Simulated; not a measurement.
# Li3Pb: further runs on the relaxed cell

The task here is to estimate one member of a computed series from the others.

Computed with an electronic-structure code (DFT PBEsol, scalar-relativistic, plane waves, PAW, unless a step's input says otherwise).

1 further run of the same task is left out (set aside as unsound or not needed).

### The structure to begin with

It takes space group Fm-3m (No. 225, cubic). The conventional cell has a = 6.616 Å, b = 6.616 Å, c = 6.616 Å, α = 90.00°, β = 90.00°, γ = 90.00°. Around Li (site symmetry m-3m) lie 8 Li at 2.86 Å. Li (site symmetry -43m) has 4 Li at 2.86 Å and 4 Pb at 2.86 Å in its first shell of neighbours. Pb (site symmetry m-3m) has 8 Li at 2.86 Å in its first shell of neighbours.

Structure file:

```
CELL_PARAMETERS angstrom
0.00000 3.30793 3.30793
3.30793 0.00000 3.30793
3.30793 3.30793 0.00000
ATOMIC_POSITIONS crystal
Li 0.50000 0.50000 0.50000
Li 0.25000 0.25000 0.25000
Li 0.75000 0.75000 0.75000
Pb 0.00000 0.00000 0.00000
```

This cell was relaxed beforehand with the same method: volume 18.10 Å³/atom, gap on the mesh none (metal).

The first run:

Input file input.yaml:

```yaml
crystal:
  lattice:
    - [0.0, 3.3079313774, 3.3079313774]
    - [3.3079313774, 0.0, 3.3079313774]
    - [3.3079313774, 3.3079313774, 0.0]
  atoms:
    - { symbol: Li, position: [0.5, 0.5, 0.5] }
    - { symbol: Li, position: [0.25, 0.25, 0.25] }
    - { symbol: Li, position: [0.75, 0.75, 0.75] }
    - { symbol: Pb, position: [0.0, 0.0, 0.0] }
basis:
  ecutwfc: 420
kpoints:
  mp_grid: { grid: [12, 12, 12] }
  band_path:
    path:
      - [[0.0, 0.0, 0.0], [0.5, 0.0, 0.5], [0.625, 0.25, 0.625]]
      - [[0.375, 0.375, 0.75], [0.0, 0.0, 0.0], [0.5, 0.5, 0.5], [0.5, 0.25, 0.75], [0.5, 0.0, 0.5]]
    npoints: 14
hamiltonian:
  xc: pbesol
scf:
  occupations: { method: gaussian, width: 0.1 }
  n_extra_bands: 10
output:
  forces: true
  stress: true
  eigenvalues: true
  populations: true
  dos: { projected: true, de: 0.02, nscf_kmesh: { grid: [18, 18, 18] } }
  bader: true
  write_density: true
  write_potential: true
  elf: true
  volumetric_format: npy
```

Run with:

```console
$ dft run input.yaml --threads 1 --pin off --max-ram 2560MiB --backend cpu --events-out ev --progress --plain --runs-dir out
```

Among the steps run: Bands, states and charges; The cell as listed, for comparison; The cell scaled to 0.97 of its volume; Point at V/V0 = 1.03; The cell scaled to 0.94 of its volume; Volume × 1.06; The cell scaled to 0.91 of its volume; Volume × 1.10; Volume × 0.88.

One of the session's tables, all rows but one given; the rest of the session is left out.

It belongs to the step «Fit of the equation of state». 

```
volume (Å³/atom)  energy above the lowest point (meV/atom)  pressure (GPa)
          15.927                                      27.8            4.52
          16.470                                      14.9            3.13
          17.012                                       6.4            1.95
          17.555                                       1.6            0.92
          18.098                                       0.0            0.04
          18.641                                       1.2           -0.72
          19.184                                         ?               ?
          19.908                                      12.7           -2.12
```

Q: Estimate the row for volume (Å³/atom) = 19.184 from the others.

Worked estimate for «energy above the lowest point (meV/atom)». A straight line through the neighbours (18.641, 1.2) and (19.908, 12.7) gives 1.2 + (12.7 − 1.2) × (19.184 − 18.641) / (19.908 − 18.641) = 6.1; a parabola fitted to 3 rows on both sides gives 4.6.

The run gave: energy above the lowest point (meV/atom): 4.8; pressure (GPa): -1.38. In «energy above the lowest point (meV/atom)» the line misses by +1.3 and the parabola by -0.2.

Wall time of the runs with 4 atoms in the input, where recorded: PBEsol single point (9 runs), 4.1 to 37 s each; PBEsol cell relaxation, 16 s. They ran on one thread of Arm Neoverse V1 or Arm Neoverse V2. The times give a sense of scale, and aren't a controlled comparison. The hosts were shared, so the times are rough. The program was a development build.
